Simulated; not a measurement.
The system is Zr2CN.

```
Zr N C
1.0
     1.64498    0.94973    5.37262
    -1.64498    0.94973    5.37262
     0.00000   -1.89946    5.37262
Zr N C
2 1 1
Direct
  0.25093 0.25093 0.25093
  0.74907 0.74907 0.74907
  0.50000 0.50000 0.50000
  0.00000 0.00000 0.00000
```

The cell comes from a database or a generator and needn't be the stable form of this composition.

| Quantity | Value |
| --- | --- |
| Program | unnamed code |
| Task | relaxation of cell and atoms |
| Functional | PBE0 |
| Potentials or basis | built-in PAW |
| Cutoff | 420 eV (not typed: the program's choice for these potentials) |
| k mesh | 6 × 6 × 6 |
| Occupations | fermi-dirac, width 0.05 eV |
| Spin | no spin polarisation |

At the start: volume 12.59 Å³/atom.

Task: Where does the relaxation end?

Result: It ends after 4 steps and the volume is 12.40 Å³/atom (-1.5 %); space group R-3m (No. 166, to 0.05 Å).

Step by step:
| step | energy change (eV) | largest force (eV/Å) | volume (Å³) |
| --- | --- | --- | --- |
| 1 | 0.0000 | 0.0194 | 50.36 |
| 2 | -0.0101 | 0.0371 | 49.53 |
| 3 | -0.0109 | 0.0020 | 49.58 |
| 4 | -0.0100 | 0.0021 | 49.58 |

Final structure:
```
Zr N C
1.0
     1.63779    0.94558    5.33627
    -1.63779    0.94558    5.33627
     0.00000   -1.89116    5.33627
Zr N C
2 1 1
Direct
  0.25080 0.25080 0.25080
  0.74920 0.74920 0.74920
  0.50000 0.50000 0.50000
  0.00000 0.00000 0.00000
```

Caveat: the k mesh is coarse (spacing up to 0.37 Å⁻¹), so the values aren't converged, least of all with exact exchange; the plane-wave basis is chosen anew once the cell has moved, so the energies of steps on either side of that aren't comparable; the PAW data sets come from PBE, with cores solved anew for the run's functional, which leaves a small shift of forces and pressure.

Cost: the PBE0 cell relaxation behind this (4 atoms in its input) took 2.5 min of wall time on one NVIDIA H100 GPU, with 2 threads of AMD EPYC 7R13 (Zen 3). The host was shared, and the program was a development build.
